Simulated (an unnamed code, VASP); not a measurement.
# AlN: VASP beside the unnamed code

INCAR

```
SYSTEM = AlN
  PREC = Accurate
  ENCUT = 520
  EDIFF = 1E-7
  ISMEAR = 0
  SIGMA = 0.05
  LREAL = .FALSE.
  LASPH = .TRUE.
  NELM = 60
  ALGO = Normal
  ISIF = 2
  LWAVE = .FALSE.
  LCHARG = .FALSE.
  GGA = PE
  NBANDS = 11
```

The input KPOINTS:

```
Automatic mesh
0
G
  10 10 10
  0 0 0
```

The input POSCAR:

```
AlN
1.0
    0.0000000000      2.1839935596      2.1839935596
    2.1839935596      0.0000000000      2.1839935596
    2.1839935596      2.1839935596      0.0000000000
Al N
1 1
Direct
    0.0686815212     -0.0686815212     -0.0686815212
    0.7500000000      0.7500000000      0.7500000000
```

Input for the unnamed code:

```yaml
crystal:
  lattice:
    - [0.0, 2.1839935596, 2.1839935596]
    - [2.1839935596, 0.0, 2.1839935596]
    - [2.1839935596, 2.1839935596, 0.0]
  atoms:
    - { symbol: Al, position: [0.0686815212, -0.0686815212, -0.0686815212] }
    - { symbol: "N", position: [0.75, 0.75, 0.75] }
basis:
  ecutwfc: 420
kpoints:
  mp_grid: { grid: [10, 10, 10] }
hamiltonian:
  xc: pbe
scf:
  occupations: { method: gaussian, width: 0.05 }
output:
  forces: true
  stress: true
  eigenvalues: true
```

Alike in both runs: task single point; functional PBE; k mesh 10 × 10 × 10; occupations gaussian, width 0.05 eV; no spin polarisation.

```csv
,VASP,unnamed code
version,VASP 6.6.1,unnamed code
potentials or method,"VASP PAW PBE potentials, release 64 (Al, N)","scalar-relativistic, plane waves, PAW"
plane-wave cutoff (eV),520,420
valence electrons in the cell,8,8
```

|  | VASP | unnamed code | unnamed code less VASP |
| --- | --- | --- | --- |
| gap on the k mesh at the Fermi level (eV) | 2.59 | 2.60 | +0.012 |
| least direct gap on the mesh (eV) | 3.34 | 3.33 | -0.009 |
| pressure (GPa) | 15.4 | 15.5 | +0.09 |
| largest component of the traceless stress (GPa) | 24.08 | 23.90 | -0.187 |
| rms of the force components (eV/Å) | 2.318 | 2.307 | -0.0110 |

Atom by atom the forces differ by 0.011 eV/Å (rms over components).

Caveats: so large a pressure means that the cell lies far from this level's equilibrium, or that cutoff or potentials fall short (VASP); forces of over 1 eV/Å show positions far from the minimum, so gaps and moduli don't describe the material at rest. A k mesh can miss the band edges.

Time and hardware:

|  | VASP | unnamed code |
| --- | --- | --- |
| wall time | not given | 1.4 s |
| run on | 1 core | 1 thread |
| processor | Intel Xeon 6975P-C (Granite Rapids) | Intel Xeon 6975P-C (Granite Rapids) |
| launch command | `mpirun -np 1 vasp_std > vasp.out` | `dft run input.yaml --threads 1 --pin off --max-ram 2560MiB --backend cpu --events-out ev --progress --plain --runs-dir out` |

Each run was timed once on a host shared with other jobs, which can slow it. A run may also have computed things that aren't shown. The unnamed code was a development build.
